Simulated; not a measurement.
A plane-wave DFT run (scalar-relativistic PAW potentials unless the input names others): input and command.

```yaml
crystal:
  lattice:
    - [4.0067546031, 2.471e-07, 0.0018517493]
    - [-2.0033770876, 3.4699513965, -0.0018517493]
    - [12.0305573019, -6.9458454967, 20.3099235063]
  atoms:
    - { symbol: As, position: [0.9440546883, 0.0559453117, 0.027967439] }
    - { symbol: Ga, position: [0.1962329359, -0.1962329359, 0.068507418] }
    - { symbol: As, position: [0.9546726796, 0.0453273204, 0.1893425649] }
    - { symbol: Ga, position: [0.2072239033, -0.2072239033, 0.2296899839] }
    - { symbol: As, position: [0.9657499203, 0.0342500797, 0.3504539028] }
    - { symbol: Ga, position: [0.2182411663, -0.2182411663, 0.3908285154] }
    - { symbol: P, position: [0.9866714478, 0.0133285522, 0.5066995357] }
    - { symbol: In, position: [0.2263551148, -0.2263551148, 0.5534702325] }
    - { symbol: P, position: [0.9760492557, 0.0239507443, 0.678647067] }
    - { symbol: In, position: [0.2152276651, -0.2152276651, 0.7256742712] }
    - { symbol: P, position: [0.9647778748, 0.0352221252, 0.8509471701] }
    - { symbol: In, position: [0.2036417486, -0.2036417486, 0.8981358892] }
basis:
  ecutwfc: "400 K"
kpoints:
  mp_grid: { grid: [9, 9, 1] }
hamiltonian:
  xc: r2scan
scf:
  occupations: { method: gaussian, width: 0.02 }
  max_iter: 75
output:
  forces: true
  eigenvalues: true
  stress: true
```

```bash
dft run input.yaml --threads 2 --pin off --max-ram 5120MiB --backend cpu --events-out ev --progress --plain --runs-dir out
```

Q: Will this input run?

A: The program refuses it, because of a cutoff in the wrong unit (basis.ecutwfc: 500 → "400 K"). With the sound run's settings it is accepted.

Abridged log:
```
Error: inconsistent input (basis.ecutwfc, kpoints): the smallest per-k basis holds n_pw = 0 plane waves (k-point 1, counted from 0 among those solved) but the deck needs at least 70 band(s) per channel, and no run solves more bands than the smallest per-k basis has plane waves; raise basis.ecutwfc until the smallest per-k basis, which caps the automatic band count, holds at least 70 plane waves
```

Cost: 1 run of about 0.0052 core-minutes, on AMD EPYC 7R43 (Zen 3) (shared hosts).